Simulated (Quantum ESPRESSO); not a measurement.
Crystal: LiPd.

```xyz
2
Lattice="2.7673 0.0000 0.0000 -1.3837 2.3966 0.0000 0.0000 0.0000 4.1306" Properties=species:S:1:pos:R:3 pbc="T T T"
Pd    0.0000    1.5977    2.0653
Li    0.0000    0.0000    0.0000
```

| Item | Value |
| --- | --- |
| Program | Quantum ESPRESSO 7.5 |
| Task | single point |
| Functional | PBE |
| Potentials or basis | SSSP 1.3 efficiency PBE |
| Cutoff | 816 eV |
| Density cutoff | 5987 eV |
| k mesh | 11 × 11 × 7 |
| Occupations | fermi-dirac, width 0.05 eV |
| Spin | no spin polarisation |

On this cell: pressure 2.5 GPa; largest force under 0.003 eV/Å; band gap on the k mesh none (metal or under the smearing width).

The same run follows on a disturbed copy (atoms moved at random, drawn with an rms of 0.05 Å):

```xyz
2
Lattice="2.7673 0.0000 0.0000 -1.3837 2.3966 0.0000 0.0000 0.0000 4.1306" Properties=species:S:1:pos:R:3 pbc="T T T"
Pd   -0.0531    1.5993    2.0246
Li    0.0190   -0.0150    0.0491
```

Q: What changes?

A: The energy (extrapolated to zero smearing) moves by +9.5 meV/atom; pressure 2.8 GPa; largest force 0.374 eV/Å; band gap on the k mesh none (metal or under the smearing width).

Forces in eV/Å, atoms in the order of the input:
```
Pd   0.071 -0.022  0.366
Li  -0.071  0.022 -0.366
```

Stress tensor (GPa, compression positive):
```
 3.35 -0.67  0.19
-0.67  3.06 -0.06
 0.19 -0.06  2.03
```

Timing: of two timed runs behind this (PBE single point; inputs of 2 atoms), the shorter took 18 s of wall time and the longer 1.9 min, on one thread of Arm Neoverse V1. Launch command: `OMP_NUM_THREADS=1 pw.x -in pw.in > pw.out`. The hosts were shared, so the times are rough.
